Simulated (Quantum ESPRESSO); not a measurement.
AlRh:

```
CELL_PARAMETERS angstrom
2.97732 0.00000 0.00000
0.00000 2.97732 0.00000
0.00000 0.00000 2.97732
ATOMIC_POSITIONS crystal
Rh 0.50000 0.50000 0.50000
Al 0.00000 0.00000 0.00000
```

The cell comes from a database or a generator and needn't be the stable form of this composition.

```yaml
Program: Quantum ESPRESSO 7.5
Task: phonons
Functional: PBE
Potentials_or_basis: GBRV 1.5 PBE
Cutoff: 612 eV
Density_cutoff: 4898 eV
k_mesh: 9 × 9 × 9
Occupations: cold, width 0.2 eV
Spin: no spin polarisation
Mixing_beta: 0.5
Most_SCF_iterations: 120
SCF_threshold: 4e-10 Ry
```

Q: What is the highest optical frequency at the zone centre?

A: 291 cm⁻¹, a mode of symmetry T1u (IR).

Optical modes at Γ, degenerate ones joined:
```csv
cm⁻¹,components,symmetry,active in
291,3,T1u,IR
```

Caveat: the mesh is thin for the phonons of a metal; the cell is more than 3 GPa from zero pressure, which shifts response properties.

Cost: the PBE phonon run behind this took 86 s of wall time on one thread of Arm Neoverse V2. The host was shared with other jobs, which can slow a run.
